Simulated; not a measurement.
# Calculated with an electronic-structure code: CrF3, settings compared

Run with:

```bash
dft run input.yaml --threads 1 --pin off --max-ram 2560MiB --backend cpu --events-out ev --progress --plain --runs-dir out
```

The input file (plane waves):

```yaml
crystal:
  lattice:
    - [2.43558473, 1.40618642, 4.42174436]
    - [-2.43558473, 1.40618642, 4.42174436]
    - [0.0, -2.81237284, 4.42174436]
  atoms:
    - { symbol: Cr, position: [0.0, 0.0, 0.0], spin: -2.4 }
    - { symbol: Cr, position: [0.5, 0.5, 0.5], spin: 2.4 }
    - { symbol: F, position: [0.8838, 0.6162, 0.25] }
    - { symbol: F, position: [0.25, 0.8838, 0.6162] }
    - { symbol: F, position: [0.6162, 0.25, 0.8838] }
    - { symbol: F, position: [0.1162, 0.3838, 0.75] }
    - { symbol: F, position: [0.75, 0.1162, 0.3838] }
    - { symbol: F, position: [0.3838, 0.75, 0.1162] }
kpoints:
  mp_grid: { grid: [5, 5, 5], shift: [0, 0, 0] }
magnetization:
  spin_polarized: true
scf:
  occupations: { method: cold, width: 0.123 }
hamiltonian:
  pseudopotentials: { kind: paw }
  xc: r2scan
basis:
  ecutwfc: 500
output:
  forces: true
  stress: true
  eigenvalues: true
relax:
  max_steps: 40
  cell: {}
```

Origin of the cell: a database entry, scaled a little.

Output of this run (shortened):

```
SCF iter   1: F=—  HF=-11631.641583 eV  Δρ=8.19e-2  dr2=1.25e1  dr2_τ=1.05e-1  dr2_m=2.07e0  M=0.000 μB ∫|m|=5.592 μB  defer=2
SCF iter   2: F=—  HF=-11629.915887 eV  Δρ=4.39e-2  dr2=1.41e0  dr2_τ=8.47e-2  dr2_m=1.12e0  M=0.000 μB ∫|m|=5.694 μB  defer=176  κ⁻¹=1.0e0(r=1)
SCF iter   3: F=—  HF=-11630.409003 eV  Δρ=2.69e-2  dr2=3.16e-1  dr2_τ=2.64e-2  dr2_m=4.49e-1  M=0.000 μB ∫|m|=5.773 μB  defer=168  κ⁻¹=2.0e-2(r=2)
SCF iter   4: F=—  HF=-11631.271757 eV  Δρ=8.75e-3  dr2=1.03e-1  dr2_τ=2.53e-3  dr2_m=3.16e-2  M=0.000 μB ∫|m|=5.863 μB  defer=168  κ⁻¹=4.6e-3(r=3)
SCF iter   5: F=—  HF=-11631.396384 eV  Δρ=3.92e-3  dr2=2.81e-2  dr2_τ=7.17e-4  dr2_m=2.63e-3  M=0.000 μB ∫|m|=5.898 μB  defer=168
[… 4 lines left out …]
SCF iter  10: F=—  HF=-11631.395643 eV  S|Δr|=    0.00e0  Δρ=1.16e-4  dr2=4.96e-5  dr2_τ=8.97e-7  dr2_m=1.40e-6  M=0.000 μB ∫|m|=5.901 μB  defer=168  κ⁻¹=1.0e0(r=1)
SCF iter  11: F=—  HF=-11631.395673 eV  S|Δr|=    0.00e0  Δρ=5.48e-5  dr2=1.54e-5  dr2_τ=1.57e-7  dr2_m=2.66e-7  M=0.000 μB ∫|m|=5.901 μB  defer=168  κ⁻¹=4.0e-2(r=2)
SCF iter  12: F=—  HF=-11631.395686 eV  S|Δr|=    0.00e0  Δρ=1.92e-5  dr2=5.57e-7  dr2_τ=2.78e-8  dr2_m=7.23e-8  M=0.000 μB ∫|m|=5.901 μB  defer=168  κ⁻¹=2.0e-3(r=3)
SCF iter  13: F=—  HF=-11631.395686 eV  S|Δr|=    0.00e0  Δρ=1.44e-5  dr2=2.60e-7  dr2_τ=1.54e-8  dr2_m=3.88e-8  M=0.000 μB ∫|m|=5.901 μB  defer=168  κ⁻¹=1.3e-3(r=4)
SCF iter  14: F=-11631.395687 eV  HF=-11631.395687 eV  S|Δr|=    0.00e0  Δρ=2.61e-6  dr2=8.97e-9  dr2_τ=3.37e-10  dr2_m=1.24e-9  M=0.000 μB ∫|m|=5.901 μB
relax step   1: F+E_penalty+E_count = -11631.395687 eV  Δ(F+E_penalty+E_count) = +0.000e0 eV  max|allowed force component| = 7.527e-3 eV/Å  Δτ_max = 0.0000 Å  P = +1.253 GPa  Ω = 90.864 Å³  ( […]
relax step   2: F+E_penalty+E_count = -11631.400128 eV  Δ(F+E_penalty+E_count) = -4.441e-3 eV  max|allowed force component| = 9.973e-3 eV/Å  Δτ_max = 0.0123 Å  P = +0.499 GPa  Ω = 91.850 Å³ […]
relax step   3: F+E_penalty+E_count = -11631.402177 eV  Δ(F+E_penalty+E_count) = -2.049e-3 eV  max|allowed force component| = 1.145e-2 eV/Å  Δτ_max = 0.0247 Å  P = -0.104 GPa  Ω = 93.309 Å³ […]
relax step   4: F+E_penalty+E_count = -11631.402071 eV  Δ(F+E_penalty+E_count) = +1.055e-4 eV  max|allowed force component| = 1.431e-2 eV/Å  Δτ_max = 0.0101 Å  P = +0.311 GPa  Ω = 93.481 Å³ […]
relax step   5: F+E_penalty+E_count = -11631.402082 eV  Δ(F+E_penalty+E_count) = -1.094e-5 eV  max|allowed force component| = 7.359e-4 eV/Å  Δτ_max = 0.0008 Å  P = -0.003 GPa  Ω = 93.649 Å³ […]
relax step   6: F+E_penalty+E_count = -11631.404879 eV  Δ(F+E_penalty+E_count) = -2.796e-3 eV  max|allowed force component| = 6.290e-4 eV/Å  Δτ_max = 0.0000 Å  P = -0.032 GPa  Ω = 93.649 Å³  stress off target by 4.49e-2 GPa […]
SCF 6 converged in 8 iterations: F = -11631.404879 eV  dr2 = 6.07e-11
basis re-selected at this cell: Δ(F+E_penalty+E_count) = -2.796e-3 eV, ΔP = -0.029 GPa vs the last step (what re-selecting the basis moved, of the pressure what is left beyond the Pulay corre […]
SCF converged after 8 iterations
Stability not checked: this state was not tested for a lower state beside it, because cold or Methfessel-Paxton smearing, or corrected tetrahedra, fill the levels in a way that the test cannot read (fill_not_monotonic; […]
Magnetization: 0.0000 μB (35.0000 up, 35.0000 down)
Absolute magnetization: 5.9042 μB (∫|ρ↑−ρ↓|, with the PAW one-centre terms)
Spin contamination: 2.9738 ħ² per cell (⟨S²⟩ above its minimum at these occupations)
Per-site moments (μB) at R_I (Å): [(-2.374656, 0.786762), (2.374656, 0.786762), (-6.040e-9, 0.786762), (-6.040e-9, 0.786762), (-6.040e-9, 0.786762), (-6.040e-9, 0.786762), (-6.040e-9, 0.786762), (-6.040e-9, 0.786762)]
Free energy (F): -11631.404879 eV
Harris-Foulkes:  -11631.404879 eV  (|F-HF|=2.84e-10)
Internal energy: -11631.404879 eV  (E = F + TS)
E sigma→0 (E₀):  -11631.404879 eV
Fermi energy:    5.958025 eV
--- Per-component energies (eV) ---
  E_band       = -954.396452
  E_kinetic    = 1922.511444
  E_local      = -7571.351097  (includes V_loc(G=0)·N_el)
  E_nonlocal   = 598.290302
  E_hartree    = 3007.725889
  E_xc         = -745.699634
  E_vxc        = -1088.288025  (∫ρ·V_xc dr)
  E_paw        = -3624.080555  (= ΣΔE_a)
  E_vpaw       = -906.081351  (= ΣTr[D̂ρ^β])
  E_aug_tail   = 0.006656  (compensation charges beyond the density's cutoff)
  E_vtau       = 75.063668  (kinetic-family band-sum trace: ∫τ·v_τ [+ j·A + Jᵃ·Aᵃ] dr)
  E_ewald      = -5218.074879
  E_core_change = -0.733004  (= ΣΔE_core)
  E_smearing   = 0.000000  (= −TS)
  Σ components = -11631.404879   (vs F -11631.404879, Δ=0.00e0)
--- Forces (eV/Å), atoms counted from 1 ---
  atom   1  Cr     0.000000     0.000000     0.000000
  atom   2  Cr    -0.000000     0.000000     0.000000
  atom   3  F     -0.000629     0.000004    -0.000005
  atom   4  F      0.000311    -0.000547    -0.000005
  atom   5  F      0.000318     0.000543    -0.000005
  atom   6  F      0.000629    -0.000004     0.000005
  atom   7  F     -0.000311     0.000547     0.000005
  atom   8  F     -0.000318    -0.000543     0.000005
  max |Σ_I F_I| component: 5.96e-19 eV/Å
--- Stress (GPa, compression-positive) ---
       -0.044938      -0.000000       0.000000
        0.000000      -0.044938       0.000000
        0.000000       0.000000      -0.007566
  P = ⅓ Tr σ = -0.0325 GPa (-0.325 kbar)
--- Relaxed structure (5 steps of the walk, 5 accepted, 1 SCFs on fresh bases) ---
  F+E_penalty+E_count = -11631.404879 eV   max|allowed force component| = 6.290e-4 eV/Å   (the final SCF, on the basis selected at the relaxed cell)
  cell:  # Å, volume = 93.6494 Å³
    - [2.474221, 1.428492, 4.416085]
    - [-2.474221, 1.428492, 4.416085]
    - [-2.360e-19, -2.856984, 4.416085]
  atoms:
    - { symbol: Cr, position: [1.181e-19, 0.0, -1.028e-19] }
    - { symbol: Cr, position: [0.500000, 0.500000, 0.500000] }
    - { symbol: F, position: [0.874302, 0.625698, 0.250000] }
    - { symbol: F, position: [0.250000, 0.874302, 0.625698] }
    - { symbol: F, position: [0.625698, 0.250000, 0.874302] }
    - { symbol: F, position: [0.125698, 0.374302, 0.750000] }
    - { symbol: F, position: [0.750000, 0.125698, 0.374302] }
    - { symbol: F, position: [0.374302, 0.750000, 0.125698] }
```

The same input was run again with these changes:

1. `scf.initial_density.chi_scale` default → 0.3
2. `hamiltonian.xc` r2scan → rpbe
3. `scf.mixing.preconditioner` default → kerker; `scf.convergence.dr2_threshold` default → 1.0e-11
4. `scf.mixing` default → { algorithm: broyden, beta: 1.0, ndim: 1, preconditioner: none }; `scf.max_iter` default → 80

```csv
run,end,SCF iterations,volume (Å³/atom),max force component (eV/Å),moment (μB),ΔE(σ→0) (meV/atom)
base,converged,51,11.71,0.001,0.00,0
1,converged,57,11.70,0.001,0.00,0.00
2,converged,66,13.37,0.001,0.00,–
3,converged,94,11.71,0.001,0.00,0.00
4,SCF not converged,118,–,–,–,–
```

Energies are compared only where functional, datasets, charge and starting cell are the same.

Caveats of the base run: one start, so the magnetic state may not be the lowest; the relaxation held the start's symmetry, so the end may be a saddle point.

Run 2: forces of this functional can be a tenth off on datasets made under PBE.

Time of the base run: 3.4 min on 1 thread of Arm Neoverse V1 (shared host), peak memory 0.78 GiB, from the program's own first density.
